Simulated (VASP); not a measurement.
# ZnF2 (P4_2/mnm) in VASP: reference runs

Aim: a first look at ZnF2 with PBE, on the cell as given and on a disturbed one.

Everything below comes from runs of VASP 6.6.1. Logs are shortened: lines on timing, memory, paths and dates and some standing lists are left out, and cuts for length are marked.

### Step 1. The structure

The structure is tetragonal, space group P4_2/mnm (No. 136). The conventional cell has a = 4.705 Å, b = 4.705 Å, c = 3.134 Å, α = 90.00°, β = 90.00°, γ = 90.00°. Zn (site symmetry mmm) is surrounded by 6 F at 2.01 to 2.05 Å. Around F (site symmetry m2m) lie 3 Zn at 2.01 to 2.05 Å.

### Step 2. Single point, PBE

Input file INCAR:

```
  ALGO = Normal
  EDIFF = 1E-7
  ENCUT = 520
  GGA = PE
  ISIF = 2
  ISMEAR = -1
  LASPH = T
  LCHARG = F
  LREAL = F
  LWAVE = F
  NBANDS = 35
  NELM = 60
  PREC = Accurate
  SIGMA = 0.05
```

Input file KPOINTS:

```
k-points
0
Gamma
  6 6 9
```

Input file POSCAR:

```
ZnF2
1.0
    4.7048000000      0.0000000000      0.0000000000
    0.0000000000      4.7048000000      0.0000000000
    0.0000000000      0.0000000000      3.1338000000
Zn F
2 4
Direct
    0.5000000000      0.5000000000      0.5000000000
    0.0000000000      0.0000000000      0.0000000000
    0.8024000000      0.1976000000      0.5000000000
    0.6976000000      0.6976000000      0.0000000000
    0.1976000000      0.8024000000      0.5000000000
    0.3024000000      0.3024000000      0.0000000000
```

Potentials or basis: VASP PAW PBE potentials, release 64 (Zn, F).

Command:

```console
> cat potpaw_PBE.64/Zn/POTCAR potpaw_PBE.64/F/POTCAR > POTCAR
> mpirun -np 1 vasp_std > vasp.out
```

OUTCAR:

```text
EDIFF = 1E-7
   ENCUT = 520
   GGA = PE
   ISIF = 2
   ISMEAR = -1
   LASPH = T
   LREAL = F
   NELM = 60
   PREC = Accurate

 ion  position               nearest neighbor table
   1  0.500  0.500  0.500-   3 2.01   5 2.01   4 2.05   6 2.05   4 2.05   6 2.05
   2  0.000  0.000  0.000-   4 2.01   6 2.01   5 2.05   3 2.05   3 2.05   5 2.05
   3  0.802  0.198  0.500-   1 2.01   2 2.05   2 2.05
   4  0.698  0.698  0.000-   2 2.01   1 2.05   1 2.05
   5  0.198  0.802  0.500-   1 2.01   2 2.05   2 2.05
   6  0.302  0.302  0.000-   2 2.01   1 2.05   1 2.05

  LATTYP: Found a simple tetragonal cell.
 ALAT       =     4.7048000000
 C/A-ratio  =     0.6660856997

  Lattice vectors:

 A1 = (   4.7048000000,   0.0000000000,   0.0000000000)
 A2 = (   0.0000000000,   4.7048000000,   0.0000000000)
 A3 = (   0.0000000000,   0.0000000000,   3.1338000000)

Analysis of symmetry for initial positions (statically):
=====================================================================
 Subroutine PRICEL returns:
 Original cell was already a primitive cell.

 Routine SETGRP: Setting up the symmetry group for a
 simple tetragonal supercell.

 Subroutine GETGRP returns: Found 16 space group operations
 (whereof  8 operations were pure point group operations)
 out of a pool of 16 trial point group operations.

The static configuration has the point symmetry D_2h.
 The point group associated with its full space group is D_4h.

Analysis of symmetry for dynamics (positions and initial velocities):
=====================================================================
 Subroutine PRICEL returns:
 Original cell was already a primitive cell.

 Routine SETGRP: Setting up the symmetry group for a
 simple tetragonal supercell.

 Subroutine GETGRP returns: Found 16 space group operations
 (whereof  8 operations were pure point group operations)
 out of a pool of 16 trial point group operations.

The dynamic configuration has the point symmetry D_2h.
 The point group associated with its full space group is D_4h.

 Subroutine INISYM returns: Found 16 space group operations
 (whereof  8 operations are pure point group operations),
 and found     1 'primitive' translations

----------------------------------------------------------------------------------------

                                     Primitive cell

  volume of cell :      69.3671

  direct lattice vectors                    reciprocal lattice vectors
     4.704800000  0.000000000  0.000000000     0.212548886  0.000000000  0.000000000
     0.000000000  4.704800000  0.000000000     0.000000000  0.212548886  0.000000000
     0.000000000  0.000000000  3.133800000     0.000000000  0.000000000  0.319101410

  length of vectors
     4.704800000  4.704800000  3.133800000     0.212548886  0.212548886  0.319101410

  position of ions in fractional coordinates (direct lattice)
     0.500000000  0.500000000  0.500000000
     0.000000000  0.000000000  0.000000000
     0.802400000  0.197600000  0.500000000
     0.697600000  0.697600000  0.000000000
     0.197600000  0.802400000  0.500000000
     0.302400000  0.302400000  0.000000000

  ion indices of the primitive-cell ions
   primitive index   ion index
                 1           1
                 2           2
                 3           3
                 4           4
                 5           5
                 6           6

----------------------------------------------------------------------------------------

 KPOINTS: k-points

Automatic generation of k-mesh.
 Grid dimensions read from file:
 generate k-points for:    6    6    9

 Generating k-lattice:

  Cartesian coordinates                     Fractional coordinates (reciprocal lattice)
     0.035424814  0.000000000  0.000000000     0.166666667  0.000000000  0.000000000
     0.000000000  0.035424814  0.000000000     0.000000000  0.166666667  0.000000000
     0.000000000  0.000000000  0.035455712     0.000000000  0.000000000  0.111111111

  Length of vectors
     0.035424814  0.035424814  0.035455712

  Shift w.r.t. Gamma in fractional coordinates (k-lattice)
     0.000000000  0.000000000  0.000000000

 Subroutine IBZKPT returns following result:
 ===========================================

 Found     50 irreducible k-points:

 Following reciprocal coordinates:
            Coordinates               Weight
  0.000000  0.000000  0.000000      1.000000
  0.166667  0.000000  0.000000      4.000000
  0.333333  0.000000  0.000000      4.000000
  0.500000  0.000000  0.000000      2.000000
  0.166667  0.166667  0.000000      4.000000
  0.333333  0.166667  0.000000      8.000000
[... 16 lines left out ...]
  0.333333  0.000000  0.222222      8.000000
  0.500000  0.000000  0.222222      4.000000
 [... further k-points ...]
   k-points           NKPTS =     50   k-points in BZ     NKDIM =     50   number of bands    NBANDS=     35
   number of dos      NEDOS =    301   number of ions     NIONS =      6
   total plane-waves  NPLWV =  31104
   dimension x,y,z NGX =    36 NGY =   36 NGZ =   24
   dimension x,y,z NGXF=    72 NGYF=   72 NGZF=   48
   ions per type =               2   4
   NGX,Y,Z   is equivalent  to a cutoff of  12.72, 12.72, 12.73 a.u.
   NGXF,Y,Z  is equivalent  to a cutoff of  25.44, 25.44, 25.46 a.u.
 SYSTEM =  unknown system
   PREC   = accura    normal or accurate (medium, high low for compatibility)
   ISTART =      0    job   : 0-new  1-cont  2-samecut
   ICHARG =      2    charge: 1-file 2-atom 10-const
   ISPIN  =      1    spin polarized calculation?
   LNONCOLLINEAR =      F non collinear calculations
   LSORBIT =      F    spin-orbit coupling
   LASPH  =      T    aspherical Exc in radial PAW
   ENCUT  =  520.0 eV  38.22 Ry    6.18 a.u.   8.75  8.75  5.83*2*pi/ulx,y,z
   NELM   =     60;   NELMIN=  2; NELMDL= -5     # of ELM steps
   EDIFF  = 0.1E-06   stopping-criterion for ELM
   LREAL  =      F    real-space projection
   EDIFFG = 0.1E-05   stopping-criterion for IOM
   NSW    =      0    number of steps for IOM
   IBRION =     -1    ionic relax: 0-MD 1-quasi-New 2-CG
   NFREE  =      0    steps in history (QN), initial steepest desc. (CG)
   ISIF   =      2    stress and relaxation
   ISYM   =      2    0-nonsym 1-usesym 2-fastsym
   POTIM  = 0.5000    time-step for ionic-motion
   TEBEG  =    0.0;   TEEND  =   0.0 temperature during run
   PSTRESS=    0.0 pullay stress
   NELECT =      52.0000    total number of electrons
   NUPDOWN=      -1.0000    fix difference up-down
   EMIN   =  10.00;   EMAX   =-10.00  energy-range for DOS
   EFERMI =   0.00;   METHOD = LEGACY
   ISMEAR =    -1;   SIGMA  =   0.05  broadening in eV -4-tet -1-fermi 0-gaus
   EFERMI_NEDOS =   21; number of points for ismear=-14 and -15
   IALGO  =     38    algorithm
   IMIX   =      4    mixing-type and parameters
     AMIX     =   0.40;   BMIX     =  1.00
     AMIX_MAG =   1.60;   BMIX_MAG =  1.00
  volume/ion in A,a.u.               =      11.56        78.02
  Fermi-wavevector in a.u.,A,eV,Ry     =   1.487161  2.810327 30.091308  2.211649
  Thomas-Fermi vector in A             =   2.600357
   LORBIT       =      0    0 simple, 1 ext, 2 COOP (PROOUT), +10 PAW based schemes
   GGA     = PE    functional components
   LHFCALC =     F    Hartree Fock is set to
   AEXX    =    0.0000 exact exchange contribution
   IVDW    =     0    specifies the selected vdW correction
   LEPSILON=     F    determine dielectric tensor
   LRPA    =     F    only Hartree local field effects (RPA)
 non-spin polarized calculation
  energy-cutoff  :      520.00
  volume of cell :       69.37
 maximum number of plane-waves:      1899
 NGX is ok and might be reduce to    36
   NGX = 17   NGY = 17   NGZ = 11

 number of electron      51.9999958 magnetization

 Free energy of the ion-electron system (eV)
  ---------------------------------------------------
  ext. energy  EPLUGINS =         0.00000000
  ---------------------------------------------------
  free energy    TOTEN  =       -23.15822576 eV

  energy without entropy =      -23.15822576  energy(sigma->0) =      -23.15822576

 E-fermi :   0.0380     XC(G=0): -10.2771

 val. band max:       -1.1024122505   @ k =   0.0000   0.0000   0.0000
 cond. band min:       2.3723381771   @ k =   0.0000   0.0000   0.0000
 fundamental gap:      3.4747504276
 Fermi energy:         0.0380208421

 k-point     1 :       0.0000    0.0000    0.0000
  band No.  band energies     occupation
      1     -23.0120      2.00000
      2     -22.2419      2.00000
      3     -22.2419      2.00000
      4     -22.1975      2.00000
      5      -7.3763      2.00000
      6      -6.4830      2.00000
[... 27 lines left out ...]
     34      13.9519      0.00000
     35      13.9519      0.00000

 k-point     2 :       0.1667    0.0000    0.0000
  band No.  band energies     occupation
      1     -22.9693      2.00000
      2     -22.3325      2.00000
      3     -22.2327      2.00000
      4     -22.1644      2.00000
      5      -7.2405      2.00000
      6      -6.4383      2.00000
[... 27 lines left out ...]
     34      14.4288      0.00000
     35      14.4965      0.00000

 k-point     3 :       0.3333    0.0000    0.0000
  band No.  band energies     occupation
      1     -22.8495      2.00000
      2     -22.4929      2.00000
      3     -22.2086      2.00000
      4     -22.1591      2.00000
      5      -6.8766      2.00000
      6      -6.3488      2.00000
[... 27 lines left out ...]
     34      14.8751      0.00000
     35      15.1308      0.00000
[... 723 lines left out ...]
 k-point    23 :       0.3333    0.0000    0.2222
  band No.  band energies     occupation
      1     -22.7215      2.00000
      2     -22.4305      2.00000
      3     -22.2047      2.00000
      4     -22.1800      2.00000
      5      -6.5912      2.00000
      6      -6.1236      2.00000
[... 27 lines left out ...]
     34      13.4921      0.00000
     35      14.0403      0.00000

 k-point    24 :       0.5000    0.0000    0.2222
  band No.  band energies     occupation
      1     -22.5806      2.00000
      2     -22.5806      2.00000
      3     -22.1897      2.00000
      4     -22.1897      2.00000
      5      -6.2044      2.00000
      6      -6.2044      2.00000
[... 27 lines left out ...]
     34      13.1951      0.00000
     35      15.2178      0.00000

 [... further k-points ...]

------------------------ aborting loop because EDIFF is reached ----------------------------------------

  FORCE on cell =-STRESS in cart. coord.  units (eV):
  Direction    XX          YY          ZZ          XY          YZ          ZX
  --------------------------------------------------------------------------------------
  -------------------------------------------------------------------------------------
  Total        2.7229864      2.7229864      3.0658483     -0.0000000      0.0000000      0.0000000
  in kB       62.8930202     62.8930202     70.8121267     -0.0000000      0.0000000      0.0000000
  external PRESSURE =      65.5327224 kB  Pullay stress =       0.0000000 kB

 VOLUME and BASIS-vectors are now :
 -----------------------------------------------------------------------------
  energy-cutoff  :      520.00
  volume of cell :       69.37
      direct lattice vectors                 reciprocal lattice vectors
     4.704800000  0.000000000  0.000000000     0.212548886  0.000000000  0.000000000
     0.000000000  4.704800000  0.000000000     0.000000000  0.212548886  0.000000000
     0.000000000  0.000000000  3.133800000     0.000000000  0.000000000  0.319101410

 POSITION                                       TOTAL-FORCE (eV/Angst)
 -----------------------------------------------------------------------------------
      2.35240      2.35240      1.56690         0.000000      0.000000      0.000000
      0.00000      0.00000      0.00000         0.000000      0.000000      0.000000
      3.77513      0.92967      1.56690         0.008622     -0.008622     -0.000000
      3.28207      3.28207      0.00000        -0.008622     -0.008622     -0.000000
      0.92967      3.77513      1.56690        -0.008622      0.008622      0.000000
      1.42273      1.42273      0.00000         0.008622      0.008622      0.000000
 -----------------------------------------------------------------------------------
    total drift:                               -0.000000      0.000000      0.000000

  FREE ENERGIE OF THE ION-ELECTRON SYSTEM (eV)
  ---------------------------------------------------
  free  energy   TOTEN  =       -23.1582257559 eV

  energy  without entropy=      -23.1582257559  energy(sigma->0) =      -23.15822576
```

Wall time 1.7 min (1 thread of Intel Xeon Platinum 8488C (Sapphire Rapids), shared host); peak memory 0.23 GiB.

Results:

```
Free energy            : -23.1582 eV
Pressure               : 6.6 GPa
Largest force          : 0.012 eV/Å
Band gap on the k mesh : 3.47 eV, direct
```

Forces in eV/Å, atoms in the order of the input:
```
Zn   0.000  0.000  0.000
Zn   0.000  0.000  0.000
F    0.009 -0.009  0.000
F   -0.009 -0.009  0.000
F   -0.009  0.009  0.000
F    0.009  0.009  0.000
```

Caveat: an odd mesh through Γ misses points on the zone boundary, where band edges often lie.

### Step 3. Single point, PBE (atoms moved at random, drawn with an rms of 0.05 Å)

Input file INCAR:

```
PREC = Accurate
ENCUT = 520
EDIFF = 1E-7
ISMEAR = -1
SIGMA = 0.05
LREAL = False
LASPH = True
NELM = 60
ALGO = Normal
ISIF = 2
LWAVE = False
LCHARG = True
GGA = PE
LELF = True
LVHAR = True
NBANDS = 35
```

Input file KPOINTS:

```
Automatic mesh
0
Gamma
  6 6 9
```

Input file POSCAR:

```
ZnF2
1.0
    4.7048000000      0.0000000000      0.0000000000
    0.0000000000      4.7048000000      0.0000000000
    0.0000000000      0.0000000000      3.1338000000
Zn F
2 4
Direct
    0.5034530000      0.5093960000      0.5154920000
   -0.0034270000      0.0061100000     -0.0054070000
    0.8119370000      0.2004940000      0.5152920000
    0.7065590000      0.6995070000     -0.0107750000
    0.1987540000      0.7998130000      0.4921760000
    0.2970330000      0.3058090000      0.0056670000
```

Potentials or basis: VASP PAW PBE potentials, release 64 (Zn, F).

Command:

```console
> cat potpaw_PBE.64/Zn/POTCAR potpaw_PBE.64/F/POTCAR > POTCAR
> mpirun -np 1 vasp_std > vasp.out
```

OUTCAR:

```text
PREC = Accurate
   ENCUT = 520
   EDIFF = 1E-7
   ISMEAR = -1
   LREAL = False
   LASPH = True
   NELM = 60
   ISIF = 2
   GGA = PE

 ion  position               nearest neighbor table
   1  0.503  0.509  0.515-   4 1.98   5 1.98   3 2.05   6 2.05   6 2.10   4 2.11
   2  0.997  0.006  0.995-   3 1.96   4 1.99   6 2.00   3 2.06   5 2.07   5 2.08
   3  0.812  0.200  0.515-   2 1.96   1 2.05   2 2.06
   4  0.707  0.700  0.989-   1 1.98   2 1.99   1 2.11
   5  0.199  0.800  0.492-   1 1.98   2 2.07   2 2.08
   6  0.297  0.306  0.006-   2 2.00   1 2.05   1 2.10

  LATTYP: Found a simple tetragonal cell.
 ALAT       =     4.7048000000
 C/A-ratio  =     0.6660856997

  Lattice vectors:

 A1 = (   4.7048000000,   0.0000000000,   0.0000000000)
 A2 = (   0.0000000000,   4.7048000000,   0.0000000000)
 A3 = (   0.0000000000,   0.0000000000,   3.1338000000)

Analysis of symmetry for initial positions (statically):
=====================================================================
 Subroutine PRICEL returns:
 Original cell was already a primitive cell.

 Routine SETGRP: Setting up the symmetry group for a
[... 180 lines left out ...]
 fundamental gap:      3.4196440990
 Fermi energy:        -0.0289203867

 k-point     1 :       0.0000    0.0000    0.0000
  band No.  band energies     occupation
      1     -23.0362      2.00000
      2     -22.3590      2.00000
      3     -22.2256      2.00000
      4     -22.0856      2.00000
      5      -7.3933      2.00000
      6      -6.4995      2.00000
[... 901 lines left out ...]
     34      13.8252      0.00000
     35      14.0918      0.00000

 [... further k-points ...]

------------------------ aborting loop because EDIFF is reached ----------------------------------------

  FORCE on cell =-STRESS in cart. coord.  units (eV):
  Direction    XX          YY          ZZ          XY          YZ          ZX
  --------------------------------------------------------------------------------------
  -------------------------------------------------------------------------------------
  Total        2.8555717      2.9105720      3.2417177      0.1351696     -0.0898387      0.4204402
  in kB       65.9553511     67.2256979     74.8741940      3.1220213     -2.0750103      9.7109396
  external PRESSURE =      69.3517477 kB  Pullay stress =       0.0000000 kB

 VOLUME and BASIS-vectors are now :
 -----------------------------------------------------------------------------
  energy-cutoff  :      520.00
  volume of cell :       69.37
      direct lattice vectors                 reciprocal lattice vectors
     4.704800000  0.000000000  0.000000000     0.212548886  0.000000000  0.000000000
     0.000000000  4.704800000  0.000000000     0.000000000  0.212548886  0.000000000
     0.000000000  0.000000000  3.133800000     0.000000000  0.000000000  0.319101410

 POSITION                                       TOTAL-FORCE (eV/Angst)
 -----------------------------------------------------------------------------------
      2.36865      2.39661      1.61545        -0.104337     -0.401840     -0.466170
      4.68868      0.02875      3.11686         0.424589     -0.164194      0.355608
      3.82000      0.94328      1.61482        -0.483646      0.319168     -0.434186
      3.32422      3.29104      3.10003        -0.159827     -0.114780      0.423391
      0.93510      3.76296      1.54238        -0.079810      0.191424     -0.011837
      1.39748      1.43877      0.01776         0.403031      0.170222      0.133195
 -----------------------------------------------------------------------------------
    total drift:                                0.000414      0.000339     -0.000760

  FREE ENERGIE OF THE ION-ELECTRON SYSTEM (eV)
  ---------------------------------------------------
  free  energy   TOTEN  =       -23.0957982371 eV

  energy  without entropy=      -23.0957982370  energy(sigma->0) =      -23.09579824
```

OSZICAR:

```text
N       E                     dE             d eps       ncg     rms          rms(c)
DAV:   1     0.605411356124E+03    0.60541E+03   -0.27020E+04 11627   0.204E+03
DAV:   2     0.472928099539E+02   -0.55812E+03   -0.52435E+03 12183   0.499E+02
DAV:   3    -0.240925155869E+02   -0.71385E+02   -0.70648E+02 12519   0.182E+02
DAV:   4    -0.258641421769E+02   -0.17716E+01   -0.17673E+01 13737   0.305E+01
DAV:   5    -0.258758951125E+02   -0.11753E-01   -0.11750E-01 13053   0.260E+00    0.143E+01
DAV:   6    -0.230244981570E+02    0.28514E+01   -0.60117E+00 16905   0.423E+01    0.860E+00
DAV:   7    -0.231268865870E+02   -0.10239E+00   -0.20248E+00 12092   0.958E+00    0.525E+00
DAV:   8    -0.231385267492E+02   -0.11640E-01   -0.42091E-01 17535   0.129E+01    0.155E+00
DAV:   9    -0.230932592815E+02    0.45267E-01   -0.16006E-01 17587   0.137E+01    0.338E-01
DAV:  10    -0.230959994989E+02   -0.27402E-02   -0.30292E-02 12398   0.162E+00    0.196E-01
DAV:  11    -0.230957336575E+02    0.26584E-03   -0.18613E-03 17077   0.528E-01    0.539E-02
DAV:  12    -0.230957926505E+02   -0.58993E-04   -0.21275E-04 15713   0.319E-01    0.265E-02
DAV:  13    -0.230957966069E+02   -0.39565E-05   -0.11825E-04 17090   0.140E-01    0.936E-03
DAV:  14    -0.230957979669E+02   -0.13599E-05   -0.20236E-05 12408   0.586E-02    0.405E-03
DAV:  15    -0.230957984725E+02   -0.50567E-06   -0.95364E-07 14528   0.212E-02    0.443E-03
DAV:  16    -0.230957982105E+02    0.26202E-06   -0.89079E-07 14910   0.332E-02    0.105E-03
DAV:  17    -0.230957982371E+02   -0.26525E-07   -0.37513E-07 11581   0.601E-03
   1 F= -.23095798E+02 E0= -.23095798E+02  d E =-.980343E-10
```

It took 5.3 min on 1 thread of Intel Xeon Platinum 8488C (Sapphire Rapids), shared host; peak memory 0.39 GiB.

What came out:

| Quantity | Value |
| --- | --- |
| Free energy | -23.0958 eV |
| Pressure | 6.9 GPa |
| Largest force | 0.724 eV/Å |
| Band gap on the k mesh | 3.42 eV, direct |

Forces in eV/Å, atoms in the order of the input:
```
Zn  -0.104 -0.402 -0.466
Zn   0.425 -0.164  0.356
F   -0.484  0.319 -0.434
F   -0.160 -0.115  0.423
F   -0.080  0.191 -0.012
F    0.403  0.170  0.133
```

Stress tensor (GPa, compression positive):
```
 6.60  0.31  0.97
 0.31  6.72 -0.21
 0.97 -0.21  7.49
```

Caveat: an odd mesh through Γ misses points on the zone boundary, where band edges often lie.
